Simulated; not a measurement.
Runs of the program on LaSi3Ir. The structure is tetragonal, space group I4mm (No. 107). Conventional cell: a = 4.278 Å, b = 4.278 Å, c = 9.830 Å, α = 90.00°, β = 90.00°, γ = 90.00°. Ir (site symmetry 4mm) is surrounded by 5 Si at 2.38 to 2.40 Å. La (site symmetry 4mm) has 12 Si at 3.15 to 3.34 Å and 5 Ir at 3.39 Å as nearest neighbours. Si (site symmetry 4mm) has 1 Ir at 2.40 Å and 4 Si at 2.60 Å as nearest neighbours. Si (site symmetry 2mm) has 2 Ir at 2.38 Å and 2 Si at 2.60 Å as nearest neighbours.

| task | level | spin | cell | k mesh | cutoff (eV) | points for each segment of the path | gap on the mesh (eV) | pressure (GPa) | relaxed volume (Å³/atom) | largest force (eV/Å) |
| --- | --- | --- | --- | --- | --- | --- | --- | --- | --- | --- |
| band structure | PBEsol | SOC, no magnetisation | as given | 7 × 7 × 7 | 420 | 14 | none | -1.7 | - | (a) |
| relaxation of cell and atoms | BLYP | off | relaxed | 9 × 9 × 9 | 420 | - | none | 0.0 | (b) | - |
| relaxation of cell and atoms | revPBE | off | relaxed | 9 × 9 × 9 | 420 | - | - | 0.0 | 18.50 | - |
| relaxation of cell and atoms | RPBE | off | relaxed | 9 × 9 × 9 | 420 | - | none | 0.0 | 18.58 | - |
| band structure | BLYP | off | as given | 9 × 9 × 9 | 420 | 14 | none | 9.1 | - | 0.43 |
| band structure | RPBE | off | as given | 9 × 9 × 9 | 420 | 14 | none | 4.5 | - | 0.44 |
| band structure | r2SCAN | off | as given | 9 × 9 × 9 | 500 | 14 | none | 1.2 | - | 0.29 |
| band structure | revPBE | off | as given | 9 × 9 × 9 | 420 | 14 | none | 4.0 | - | 0.42 |

Alike in all rows: potentials or basis built-in PAW; smearing fermi-dirac 0.05 eV.

Fill in the values left out.

(a) 0.35; (b) 19.33.

Caveats: the PAW data sets come from PBE, with cores solved anew for the run's functional, which leaves a small shift of forces and pressure; spin-orbit coupling is left out, which moves the levels of the heavy elements (some runs); the plane-wave basis is chosen anew once the cell has moved, so the energies of steps on either side of that aren't comparable (some runs); the magnetic or orbital state may not be the lowest (some runs).

A k mesh can miss the band edges, and rows without SOC leave out spin-orbit coupling on Ir, La.

A gap of «none» marks a metal or a gap under the smearing width.

Runs at the PBE level aren't shown here.

Time and hardware: 8 timed runs behind this (inputs of 5 atoms) took 11 to 61 s of wall time each (median 24 s), on 2 threads of Intel Xeon 6975P-C (Granite Rapids). For example: RPBE band structure, 11 s; BLYP band structure, 11 s; r2SCAN band structure, 18 s; revPBE cell relaxation, 29 s; BLYP cell relaxation, 32 s; PBEsol band structure with spin-orbit coupling, 61 s. Launch command: `dft run input.yaml --threads 2 --pin off --max-ram 5632MiB --backend cpu --events-out ev --progress --plain --runs-dir out`. The times give a sense of scale, and aren't a controlled comparison. The hosts were shared, and the program was a development build.
